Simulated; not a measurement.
Runs of the program on Cl. The structure is orthorhombic, space group Cmce (No. 64). The conventional cell has a = 6.290 Å, b = 4.500 Å, c = 8.210 Å, α = 90.00°, β = 90.00°, γ = 90.00°. Cl (site symmetry m) has 1 Cl at 2.02 Å as nearest neighbours.

```csv
task,level,k mesh,cutoff (eV),smearing,basis error allowed,mesh quality,gap on the mesh (eV),pressure (GPa),largest force (eV/Å)
band structure,r2SCAN,7 × 7 × 4,282,fermi-dirac 0.05 eV,0.002 eV/atom,not flagged,2.88,(a),0.20
phonons,PBEsol,7 × 7 × 4,300,fermi-dirac 0.05 eV,0.002 eV/atom,not flagged,2.44,-,0.17
single point,PBEsol,4 × 4 × 2,282,fermi-dirac 0.03 eV,0.002 eV/atom,coarse,2.44,-0.9,0.18
single point,PBEsol,7 × 7 × 4,307,fermi-dirac 0.05 eV,0.001 eV/atom,not flagged,2.44,-0.9,0.17
```

Alike in all rows: potentials or basis all-electron LAPW, scalar-relativistic; no spin polarisation; cell as given.

**Question.** Fill in the values left out.

**Answer.** (a) -0.7.

Caveats: some runs use coarse meshes; an odd mesh through Γ misses points on the zone boundary, where band edges often lie (some runs); some modes are imaginary (some runs).

Not every run made on this cell is shown here.

Wall time of the runs: PBEsol single point (2 runs, 4 atoms), 5.2 to 23 s each; r2SCAN band structure (4 atoms), 28 s; PBEsol phonon run, 3.8 min. They ran on 2 threads of Arm Neoverse V1 or Arm Neoverse V2. Each time covers all that its run computed. The hosts were shared, and the program was a development build.
